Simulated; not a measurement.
The calculation used DFT PBE, scalar-relativistic, plane waves, PAW. Settings: cutoff 420 eV, Γ-centred meshes spaced at most about 0.3 Å⁻¹, and about 0.25 Å⁻¹ or finer for metals (2π included), Gaussian smearing. No spin polarisation.

Each guess is relaxed in cell and atoms at zero pressure, on a coarse mesh first where it starts far from rest and then on a converged one. The steps can't lower the symmetry of the start, but it can rise. Energies are static (0 K, no zero-point motion).

Two unrelaxed guesses for Al2Cu:

A.

```yaml
crystal:
  lattice:
    - [2.76374, 0.00000, 0.00000]
    - [-1.38187, 2.39347, 0.00000]
    - [0.00000, 0.00000, 13.30830]
  atoms:
    - { symbol: Al, position: [0.33333, 0.66667, 0.00000] }
    - { symbol: Al, position: [0.66667, 0.33333, 0.83333] }
    - { symbol: Al, position: [0.66667, 0.33333, 0.16667] }
    - { symbol: Al, position: [0.66667, 0.33333, 0.50000] }
    - { symbol: Cu, position: [0.33333, 0.66667, 0.66667] }
    - { symbol: Cu, position: [0.33333, 0.66667, 0.33333] }
```

B.

```yaml
crystal:
  lattice:
    - [1.37345, -7.13665, 0.00000]
    - [1.37345, 7.13665, 0.00000]
    - [0.00000, 0.00000, 4.49066]
  atoms:
    - { symbol: Al, position: [0.27778, 0.72222, 0.75000] }
    - { symbol: Al, position: [0.94444, 0.05556, 0.75000] }
    - { symbol: Al, position: [0.72222, 0.27778, 0.25000] }
    - { symbol: Al, position: [0.05556, 0.94444, 0.25000] }
    - { symbol: Cu, position: [0.61111, 0.38889, 0.75000] }
    - { symbol: Cu, position: [0.38889, 0.61111, 0.25000] }
```

Problem. Do they relax into the same structure? If not, which is lower?

Solution. No. A ends lower, by 22 meV/atom. A: P-6m2 at 14.7 Å³/atom → P-6m2 at 14.7 Å³/atom; B: Cmcm at 14.7 Å³/atom → Cmcm at 14.8 Å³/atom. Counting all near atoms (those within 1.25 times the shortest distance at each site), the end of A and the end of B both have Al 12, Cu 12. End of A. Conventional cell: a = 2.795 Å, c = 13.050 Å. Al on a site of symmetry -6m2 has 12 Al at 2.80–2.91 Å; Al on a second site of symmetry -6m2 has 6 Cu at 2.59 Å and 6 Al at 2.80 Å; Cu is surrounded by 6 Al at 2.59–2.63 Å and 6 Cu at 2.80 Å; 1 more site not described. End of B. Conventional cell: a = 2.850 Å, b = 13.479 Å, c = 4.623 Å. Al on its first site has 2 Cu at 2.59 Å, 8 Al at 2.74–2.85 Å and 2 Cu at 2.78 Å; Al on its second site is surrounded by 2 Cu at 2.65 Å, 6 Al at 2.73–2.85 Å and 4 Cu at 2.83 Å; Cu is surrounded by 10 Al at 2.59–2.83 Å and 2 Cu at 2.85 Å.

Ends held by symmetry can be saddle points. Neither end is the lowest form computed: that has the fluorite type, space group Fm-3m (No. 225), is reached from a Materials Project cell (its symmetry changed) and lies 131 meV/atom below the better end. For metals, differences of a few meV/atom aren't resolved. Some structure types and database cells were kept out of the candidates from the start, so a known form may be missing.
